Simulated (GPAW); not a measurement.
# Ge (Fd-3m) in GPAW: settings compared

One crystal, Ge, is run at these levels: PBEsol+D3, PBEsol+D3(BJ), PBEsol+D3(BJ)+ATM, PBEsol+D4, PBE; tasks: relaxation of cell and atoms, single point.

All numbers are computed with GPAW 26.7.0; they aren't measurements. Logs are shortened: lines on timing, memory, paths and dates and some standing lists are left out, and cuts for length are marked. The log counts tension as positive stress, the text compression.

## (1) Starting point

It takes space group Fd-3m (No. 227, cubic). Conventional cell: a = 5.658 Å, b = 5.658 Å, c = 5.658 Å, α = 90.00°, β = 90.00°, γ = 90.00°. Around Ge (site symmetry -43m) lie 4 Ge at 2.45 Å.

## (2) Relaxation of cell and atoms, PBEsol+D3

The input, run.py:

```python
from ase import Atoms
from ase.calculators.mixing import SumCalculator
from ase.filters import FrechetCellFilter
from ase.io import write
from ase.optimize import BFGS
from dftd3.ase import DFTD3
from gpaw import GPAW, PW, setup_paths

setup_paths.insert(0, '.')

atoms = Atoms(['Ge', 'Ge'],
              cell=[[0.0, 2.82891, 2.82891],
                    [2.82891, 0.0, 2.82891],
                    [2.82891, 2.82891, 0.0]],
              scaled_positions=[[0.75, 0.75, 0.75],
                                [0.5, 0.5, 0.5]],
              pbc=True)

calc = GPAW(mode=PW(600),
            xc='PBEsol',
            kpts={'size': (8, 8, 8), 'gamma': True},
            occupations={'name': 'fermi-dirac', 'width': 0.05},
            nbands=11,
            convergence={'density': 1e-05, 'forces': 0.0001},
            maxiter=150,
            txt='gpaw.txt')
atoms.calc = SumCalculator([calc, DFTD3(method='pbesol', damping='d3zero')])
opt = BFGS(FrechetCellFilter(atoms), trajectory='relax.traj', logfile='-')
done = opt.run(fmax=0.02, steps=60)
calc.write('gs.gpw')
write('result.traj', atoms)
print('Converged:', done)
print('Cell:', atoms.cell.cellpar().round(4))
print('Volume:', round(atoms.get_volume(), 4))
print(atoms.get_scaled_positions().round(5))
```

Potentials or basis: PAW data sets generated in the run's folder for this functional, pw.

Command:

```sh
$ gpaw-setup -f PBEsol Ge
$ OMP_NUM_THREADS=1 python run.py
```

gpaw.txt:

```text
__  _  _
 | _ |_)|_||  |
 |__||  | ||/\| - 26.7.0

Input parameters:
  mode=PW(ecut=600.0),
  convergence={'density': 1e-05, 'forces': 0.0001},
  kpts=MonkhorstPack(size=(8, 8, 8), gamma=True),
  maxiter=150,
  nbands=11,
  occupations=Occupations(name='fermi-dirac', width=0.05),
  xc=XC(name='PBEsol')

Diagonalizing LCAO Hamiltonian
Converting LCAO to pw mode

           Ge

       Ge

Atoms  # Å, Bohr magnetons
|   | symbol |        x |        y |        z |    initial magnetic moments |
|---|--------|----------|----------|----------|-----------------------------|
| 0 |     Ge | 4.243365 | 4.243365 | 4.243365 | ( 0.0000,  0.0000,  0.0000) |
| 1 |     Ge | 2.828910 | 2.828910 | 2.828910 | ( 0.0000,  0.0000,  0.0000) |

Unit cell  # Å
| periodic |        x |        y |        z |  lengths |    angles |
|----------|----------|----------|----------|----------|-----------|
|      yes | 0.000000 | 2.828910 | 2.828910 | 4.000683 | 60.000000 |
|      yes | 2.828910 | 0.000000 | 2.828910 | 4.000683 | 60.000000 |
|      yes | 2.828910 | 2.828910 | 0.000000 | 4.000683 | 60.000000 |

Number of symmetries: 24
Symmetry operations  # r_c * U_cc + t_c -> r_c
|    | kind |            matrix            |
|----|------|------------------------------|
|  0 |  E   |  1, 0, 0,  0, 1, 0,  0, 0, 1 |
|  1 |  σ   |  1, 0, 0,  0, 0, 1,  0, 1, 0 |
|  2 |  σ   |  1, 0,-1,  0, 1,-1,  0, 0,-1 |
|  3 |  C3  |  1, 0,-1,  0, 0,-1,  0, 1,-1 |
|  4 |  C3  |  1,-1, 0,  0,-1, 1,  0,-1, 0 |
|  5 |  σ   |  1,-1, 0,  0,-1, 0,  0,-1, 1 |
|  6 |  σ   |  0, 1, 0,  1, 0, 0,  0, 0, 1 |
|  7 |  C3  |  0, 1, 0,  0, 0, 1,  1, 0, 0 |
|  8 |  C2  |  0, 1,-1,  1, 0,-1,  0, 0,-1 |
[... 156 lines left out ...]
Eigenvalues  # (at kpt = [0.000, 0.000, 0.000])
| band index |      eig [eV] | occ [0-2] |
|------------|---------------|-----------|
|          0 |        -6.933 |     2.000 |
|          1 |         5.847 |     1.345 |
|          2 |         5.847 |     1.345 |
|          3 |         5.847 |     1.345 |
|          4 |         5.891 |     0.919 |
|          5 |         8.383 |     0.000 |
|          6 |         8.383 |     0.000 |
|          7 |         8.383 |     0.000 |
|          8 |        12.096 |     0.000 |
|          9 |        15.226 |     0.000 |
|         10 |        15.227 |     0.000 |

Gap: 0.044 eV
Transition (v -> c):
  (s=0, k=0, n=3, [0.00, 0.00, 0.00]) -> (s=0, k=0, n=4, [0.00, 0.00, 0.00])
No difference between direct/indirect transitions

Stress tensor  # eV/Ang^3
|         x |         y |         z |
|-----------|-----------|-----------|
| -0.005915 | -0.000000 | -0.000000 |
| -0.000000 | -0.005915 |  0.000000 |
| -0.000000 |  0.000000 | -0.005915 |

Forces  # eV/Ang
|        x |        y |        z |
[... 29 lines left out ...]
|  2 |  σ   |  1, 0,-1,  0, 1,-1,  0, 0,-1 |
|  3 |  C3  |  1, 0,-1,  0, 0,-1,  0, 1,-1 |
|  4 |  C3  |  1,-1, 0,  0,-1, 1,  0,-1, 0 |
|  5 |  σ   |  1,-1, 0,  0,-1, 0,  0,-1, 1 |
|  6 |  σ   |  0, 1, 0,  1, 0, 0,  0, 0, 1 |
|  7 |  C3  |  0, 1, 0,  0, 0, 1,  1, 0, 0 |
|  8 |  C2  |  0, 1,-1,  1, 0,-1,  0, 0,-1 |
[... 124 lines left out ...]
SCF iterations
|iter     | |      energy | eigst |  dens |force |
|---------|-|-------------|-------|-------|------|
|iter:   1| |   -9.840490 | -5.12 |       |      |
|iter:   2| |   -9.840488 | -7.79c| -3.26 |      |
|iter:   3| |   -9.840478c| -6.66 | -3.29 |      |
|iter:   4| |   -9.840477c| -7.51c| -3.98 |      |
|iter:   5| |   -9.840477c| -8.18c| -4.48 |      |
|iter:   6| |   -9.840477c| -8.64c| -5.68c|      |
|iter:   7| |   -9.840477c| -9.32c| -6.07c|-16.05c|
[... 19 lines left out ...]
Eigenvalues  # (at kpt = [0.000, 0.000, 0.000])
| band index |      eig [eV] | occ [0-2] |
|------------|---------------|-----------|
|          0 |        -6.935 |     2.000 |
|          1 |         5.840 |     1.329 |
|          2 |         5.840 |     1.329 |
|          3 |         5.840 |     1.329 |
|          4 |         5.878 |     0.962 |
|          5 |         8.375 |     0.000 |
|          6 |         8.375 |     0.000 |
|          7 |         8.375 |     0.000 |
|          8 |        12.088 |     0.000 |
|          9 |        15.217 |     0.000 |
|         10 |        15.217 |     0.000 |

Gap: 0.038 eV
Transition (v -> c):
  (s=0, k=0, n=3, [0.00, 0.00, 0.00]) -> (s=0, k=0, n=4, [0.00, 0.00, 0.00])
No difference between direct/indirect transitions

Stress tensor  # eV/Ang^3
|         x |         y |         z |
|-----------|-----------|-----------|
| -0.005629 |  0.000000 |  0.000000 |
|  0.000000 | -0.005629 | -0.000000 |
|  0.000000 | -0.000000 | -0.005629 |

Forces  # eV/Ang
|       x |        y |        z |
|---------|----------|----------|
| 0.00000 | -0.00000 |  0.00000 |  # Ge   0
| 0.00000 | -0.00000 | -0.00000 |  # Ge   1

Interpolating wave functions to new cell

           Ge

       Ge

Atoms  # Å, Bohr magnetons
|   | symbol |        x |        y |        z |    initial magnetic moments |
|---|--------|----------|----------|----------|-----------------------------|
| 0 |     Ge | 4.247869 | 4.247869 | 4.247869 | ( 0.0000,  0.0000,  0.0000) |
| 1 |     Ge | 2.831913 | 2.831913 | 2.831913 | ( 0.0000,  0.0000,  0.0000) |

Unit cell  # Å
| periodic |        x |         y |         z |  lengths |    angles |
|----------|----------|-----------|-----------|----------|-----------|
|      yes | 0.000000 |  2.831913 |  2.831913 | 4.004929 | 60.000000 |
|      yes | 2.831913 | -0.000000 |  2.831913 | 4.004929 | 60.000000 |
|      yes | 2.831913 |  2.831913 | -0.000000 | 4.004929 | 60.000000 |

Number of symmetries: 24
Symmetry operations  # r_c * U_cc + t_c -> r_c
|    | kind |            matrix            |
|----|------|------------------------------|
|  0 |  E   |  1, 0, 0,  0, 1, 0,  0, 0, 1 |
|  1 |  σ   |  1, 0, 0,  0, 0, 1,  0, 1, 0 |
|  2 |  σ   |  1, 0,-1,  0, 1,-1,  0, 0,-1 |
|  3 |  C3  |  1, 0,-1,  0, 0,-1,  0, 1,-1 |
|  4 |  C3  |  1,-1, 0,  0,-1, 1,  0,-1, 0 |
|  5 |  σ   |  1,-1, 0,  0,-1, 0,  0,-1, 1 |
|  6 |  σ   |  0, 1, 0,  1, 0, 0,  0, 0, 1 |
|  7 |  C3  |  0, 1, 0,  0, 0, 1,  1, 0, 0 |
|  8 |  C2  |  0, 1,-1,  1, 0,-1,  0, 0,-1 |
[... 153 lines left out ...]
Eigenvalues  # (at kpt = [0.000, 0.000, 0.000])
| band index |      eig [eV] | occ [0-2] |
|------------|---------------|-----------|
|          0 |        -6.942 |     2.000 |
|          1 |         5.812 |     1.268 |
|          2 |         5.812 |     1.268 |
|          3 |         5.812 |     1.268 |
|          4 |         5.827 |     1.127 |
|          5 |         8.347 |     0.000 |
|          6 |         8.347 |     0.000 |
|          7 |         8.347 |     0.000 |
|          8 |        12.054 |     0.000 |
|          9 |        15.183 |     0.000 |
|         10 |        15.183 |     0.000 |

No gap
No difference between direct/indirect transitions

Stress tensor  # eV/Ang^3
|         x |         y |         z |
|-----------|-----------|-----------|
| -0.004538 | -0.000000 | -0.000000 |
| -0.000000 | -0.004538 | -0.000000 |
| -0.000000 | -0.000000 | -0.004538 |

Forces  # eV/Ang
|        x |        y |        z |
|----------|----------|----------|
| -0.00000 | -0.00000 | -0.00000 |  # Ge   0
|  0.00000 |  0.00000 |  0.00000 |  # Ge   1

# Writing to gs.gpw (mode='')
```

stdout:

```text
Step          Energy          fmax
BFGS:    0      -10.118934        0.030648
BFGS:    1      -10.118967        0.024323
BFGS:    2      -10.119038        0.000085
Converged: True
Cell: [ 4.0049  4.0049  4.0049 60.     60.     60.    ]
Volume: 45.4223
[[0.75 0.75 0.75]
 [0.5  0.5  0.5 ]]
```

Wall time 52 s (1 thread of Intel Xeon at 2.50GHz (Skylake/Cascade Lake), shared host); peak memory 0.17 GiB.

Results:

| Quantity | Value |
| --- | --- |
| Free energy | -10.1195 eV |
| Relaxed volume | 22.71 Å³/atom |
| Relaxed cell | a = 4.005 Å, b = 4.005 Å, c = 4.005 Å, α = 60.00°, β = 60.00°, γ = 60.00° |
| Space group after relaxing (to 0.05 Å) | Fd-3m (No. 227) |
| Energy gained by relaxing | 0.1 meV/atom |
| Ionic steps | 3 |
| Pressure after relaxing | 0.0 GPa |
| Band gap on the k mesh | none (metal or under the smearing width) |
| Dispersion energy per atom | -0.139 eV |

The path:
```tsv
step	energy change (eV)	largest force (eV/Å)	pressure (GPa)	volume (Å³)
1	0.0000	0.0000	0.22	45.28
2	0.0000	0.0000	0.17	45.31
3	-0.0001	0.0000	0.00	45.42
```

Final structure:
```
Ge
1.0
     0.00000    2.83191    2.83191
     2.83191    0.00000    2.83191
     2.83191    2.83191    0.00000
Ge
2
Direct
  0.75000 0.75000 0.75000
  0.50000 0.50000 0.50000
```

Caveat: the real-space grid changes only in steps as the cell moves; pairwise dispersion overbinds metals, which lowers pressure and volume.

## (3) Relaxation of cell and atoms, PBEsol+D3(BJ)

run.py, as its differences from that of step 2:

```diff
@@ -26,3 +26,3 @@
             txt='gpaw.txt')
-atoms.calc = SumCalculator([calc, DFTD3(method='pbesol', damping='d3zero')])
+atoms.calc = SumCalculator([calc, DFTD3(method='pbesol', damping='d3bj')])
 opt = BFGS(FrechetCellFilter(atoms), trajectory='relax.traj', logfile='-')
```

Potentials or basis: PAW data sets generated in the run's folder for this functional, pw.

Command:

```sh
$ gpaw-setup -f PBEsol Ge
$ OMP_NUM_THREADS=1 python run.py
```

It took 58 s on 1 thread of Intel Xeon at 2.50GHz (Skylake/Cascade Lake), shared host; peak memory 0.17 GiB.

It converged, with:

```
Free energy                            : -10.3888 eV
Relaxed volume                         : 22.34 Å³/atom
Relaxed cell                           : a = 3.983 Å, b = 3.983 Å, c = 3.983 Å, α = 60.00°, β = 60.00°, γ = 60.00°
Space group after relaxing (to 0.05 Å) : Fd-3m (No. 227)
Energy gained by relaxing              : 0.8 meV/atom
Ionic steps                            : 3
Pressure after relaxing                : 0.0 GPa
Band gap on the k mesh                 : 0.17 eV, direct
Dispersion energy per atom             : -0.277 eV
```

The path:
```tsv
step	energy change (eV)	largest force (eV/Å)	pressure (GPa)	volume (Å³)
1	0.0000	0.0000	-0.89	45.28
2	-0.0006	0.0000	-0.71	45.16
3	-0.0017	0.0000	0.03	44.68
```

Final structure:
```
Ge
1.0
     0.00000    2.81635    2.81635
     2.81635    0.00000    2.81635
     2.81635    2.81635    0.00000
Ge
2
Direct
  0.75000 0.75000 0.75000
  0.50000 0.50000 0.50000
```

Levels at points of the mesh, in eV from the valence-band top:
| k point | band 2 | band 3 | band 4 | band 5 | band 6 | band 7 |
| --- | --- | --- | --- | --- | --- | --- |
| (0.00, 0.00, 0.00) | 0.00 | 0.00 | 0.00 | 0.17 | 2.54 | 2.54 |
| (0.50, 0.50, 0.00) | -8.95 | -3.13 | -3.13 | 0.63 | 0.63 | 9.62 |
| (0.50, 0.50, 0.50) | -7.68 | -1.43 | -1.43 | 0.18 | 3.71 | 3.71 |

Caveat: the real-space grid changes only in steps as the cell moves.

## (4) Relaxation of cell and atoms, PBEsol+D3(BJ)+ATM

run.py, as its differences from that of step 3:

```diff
@@ -26,3 +26,3 @@
             txt='gpaw.txt')
-atoms.calc = SumCalculator([calc, DFTD3(method='pbesol', damping='d3bj')])
+atoms.calc = SumCalculator([calc, DFTD3(damping='d3bj', params_tweaks=dict(method='pbesol', atm=True))])
 opt = BFGS(FrechetCellFilter(atoms), trajectory='relax.traj', logfile='-')
```

Command:

```sh
$ gpaw-setup -f PBEsol Ge
$ OMP_NUM_THREADS=1 python run.py
```

Wall time 58 s (1 thread of Intel Xeon at 2.50GHz (Skylake/Cascade Lake), shared host); peak memory 0.17 GiB.

It converged, with:

- Free energy: -10.3633 eV
- Relaxed volume: 22.40 Å³/atom
- Relaxed cell: a = 3.986 Å, b = 3.986 Å, c = 3.986 Å, α = 60.00°, β = 60.00°, γ = 60.00°
- Space group after relaxing (to 0.05 Å): Fd-3m (No. 227)
- Energy gained by relaxing: 0.5 meV/atom
- Ionic steps: 3
- Pressure after relaxing: 0.0 GPa
- Band gap on the k mesh: 0.14 eV, direct
- Dispersion energy per atom: -0.263 eV

The path:
| step | energy change (eV) | largest force (eV/Å) | pressure (GPa) | volume (Å³) |
| --- | --- | --- | --- | --- |
| 1 | 0.0000 | 0.0000 | -0.71 | 45.28 |
| 2 | -0.0004 | 0.0000 | -0.57 | 45.18 |
| 3 | -0.0011 | 0.0000 | 0.02 | 44.80 |

Final structure:
```xyz
2
Lattice="0.0000 2.8188 2.8188 2.8188 0.0000 2.8188 2.8188 2.8188 0.0000" Properties=species:S:1:pos:R:3 pbc="T T T"
Ge    4.2283    4.2283    4.2283
Ge    2.8188    2.8188    2.8188
```

Levels at points of the mesh, in eV from the valence-band top:
| k point | band 2 | band 3 | band 4 | band 5 | band 6 | band 7 |
| --- | --- | --- | --- | --- | --- | --- |
| (0.00, 0.00, 0.00) | 0.00 | 0.00 | 0.00 | 0.14 | 2.54 | 2.54 |
| (0.50, 0.50, 0.00) | -8.94 | -3.12 | -3.12 | 0.64 | 0.64 | 9.60 |
| (0.50, 0.50, 0.50) | -7.67 | -1.42 | -1.42 | 0.17 | 3.71 | 3.71 |

Caveat: the real-space grid changes only in steps as the cell moves.

## (5) Relaxation of cell and atoms, PBEsol+D4

run.py, as its differences from that of step 4:

```diff
@@ -5,3 +5,3 @@
 from ase.optimize import BFGS
-from dftd3.ase import DFTD3
+from dftd4.ase import DFTD4
 from gpaw import GPAW, PW, setup_paths
@@ -26,3 +26,3 @@
             txt='gpaw.txt')
-atoms.calc = SumCalculator([calc, DFTD3(damping='d3bj', params_tweaks=dict(method='pbesol', atm=True))])
+atoms.calc = SumCalculator([calc, DFTD4(method='pbesol')])
 opt = BFGS(FrechetCellFilter(atoms), trajectory='relax.traj', logfile='-')
```

Command:

```sh
$ gpaw-setup -f PBEsol Ge
$ OMP_NUM_THREADS=1 python run.py
```

Wall time 46 s (1 thread of Intel Xeon at 2.50GHz (Skylake/Cascade Lake), shared host); peak memory 0.17 GiB.

Results (log left out):

```yaml
Free_energy: -10.2142 eV
Relaxed_volume: 22.55 Å³/atom
Relaxed_cell: a = 3.995 Å, b = 3.995 Å, c = 3.995 Å, α = 60.00°, β = 60.00°, γ = 60.00°
Space_group_after_relaxing_to_0.05_Å: Fd-3m (No. 227)
Energy_gained_by_relaxing: 0.1 meV/atom
Ionic_steps: 3
Pressure_after_relaxing: 0.0 GPa
Band_gap_on_the_k_mesh: 0.08 eV, direct
Dispersion_energy_per_atom: -0.187 eV
```

The path:
| step | energy change (eV) | largest force (eV/Å) | pressure (GPa) | volume (Å³) |
| --- | --- | --- | --- | --- |
| 1 | 0.0000 | 0.0000 | -0.27 | 45.28 |
| 2 | -0.0001 | 0.0000 | -0.22 | 45.24 |
| 3 | -0.0002 | 0.0000 | 0.00 | 45.10 |

Final structure:
```
Ge
1.0
     0.00000    2.82513    2.82513
     2.82513    0.00000    2.82513
     2.82513    2.82513    0.00000
Ge
2
Direct
  0.75000 0.75000 0.75000
  0.50000 0.50000 0.50000
```

Levels at points of the mesh, in eV from the valence-band top:
| k point | band 2 | band 3 | band 4 | band 5 | band 6 | band 7 |
| --- | --- | --- | --- | --- | --- | --- |
| (0.00, 0.00, 0.00) | 0.00 | 0.00 | 0.00 | 0.08 | 2.54 | 2.54 |
| (0.50, 0.50, 0.00) | -8.92 | -3.10 | -3.10 | 0.65 | 0.65 | 9.54 |
| (0.50, 0.50, 0.50) | -7.64 | -1.41 | -1.41 | 0.15 | 3.71 | 3.71 |

Caveat: the real-space grid changes only in steps as the cell moves.

[end of part 1 of 2]
